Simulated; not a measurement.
Clean, relaxed (111) surface of ZnS, space group F-43m (No. 216) (top face towards +c; held atoms: 1, 2, 3, 4, 5, 6, 7, 8, 9, 10, 11, 12):

```xyz
24
Lattice="7.6017 0.0000 0.0000 -3.8008 6.5833 0.0000 0.0000 0.0000 22.9826" Properties=species:S:1:pos:R:3 pbc="T T T"
S     3.8008    0.0000    8.0000
S     1.9004    3.2916    8.0000
S     0.0000    0.0000    8.0000
S    -1.9004    3.2916    8.0000
Zn   -1.9004    5.4860    8.7758
Zn    0.0000    2.1944    8.7758
Zn    1.9004    5.4860    8.7758
Zn    3.8008    2.1944    8.7758
S     1.9004    5.4860   11.1034
S     3.8008    2.1944   11.1034
S    -1.9004    5.4860   11.1034
S     0.0000    2.1944   11.1034
Zn    0.0000    4.3888   11.7110
Zn    1.9004    1.0972   11.7110
Zn    3.8008    4.3888   11.7110
Zn    5.7013    1.0972   11.7110
S     3.8008    4.3888   14.4035
S     5.7013    1.0972   14.4035
S     0.0000    4.3888   14.4035
S     1.9004    1.0972   14.4035
Zn    1.9004    3.2916   13.9922
Zn    3.8008    0.0000   13.9922
Zn   -1.9004    3.2916   13.9922
Zn    0.0000    0.0000   13.9922
```

All numbers below come from an electronic-structure code, DFT PBE+D3(BJ), scalar-relativistic, plane waves, PAW. Cutoff 420 eV; k points 3×3×1 on the computed 29-atom cell (Γ-centred); Gaussian smearing, width 0.05 eV; no spin polarisation. A dipole correction removes the field between periodic images along c.

SiH2Cl2 is put on the top face, one molecule per 50.0 Å², and relaxed from 2 starts; the cell is lengthened along c to keep the vacuum. E_ads is per molecule, from the clean relaxed slab and the free relaxed molecule; negative means bound; no zero-point or thermal terms, forces under 0.04 eV/Å, and the free molecule is spin-polarised where open-shell. Heights count from the highest slab atom. Δp counts per cell along +c.

```json
{"start": "random tilt, lowest atom H over a top S site", "E_ads (eV)": "-0.84", "molecule": "whole", "lowest atom's height (Å)": "1.42", "shortest contact": "H–S 2.73 Å", "Δφ top (eV)": "+0.02", "Δp (e·Å)": "+0.065"}
{"start": "upright, lowest atom Cl over a top S site", "E_ads (eV)": "-0.83", "molecule": "whole", "lowest atom's height (Å)": "1.19", "shortest contact": "H–S 2.84 Å", "Δφ top (eV)": "+0.16", "Δp (e·Å)": "+0.027"}
```

Each end is the local minimum that its start leads to. This ideal cut of an insulator has dangling bonds and is metallic here; real surfaces reconstruct or are passivated, and bind more weakly.

Wall times, where recorded: PBE+D3(BJ) cell relaxation (2 atoms), 3.5 s; PBE+D3(BJ) single point (3 runs, 5 to 29 atoms), 1.6 to 18 s each; PBE+D3(BJ) relaxation (3 runs, 24 to 29 atoms), 2.6 to 15 min each. They ran on 4 threads of various AMD EPYC, Arm Neoverse and Intel Xeon processors. Launch command: `dft run input.yaml --threads 4 --pin off --max-ram 10240MiB --backend cpu --events-out ev --progress --plain --runs-dir out`. This isn't a like-for-like benchmark. The hosts were shared, so the times are rough. The program was a development build.
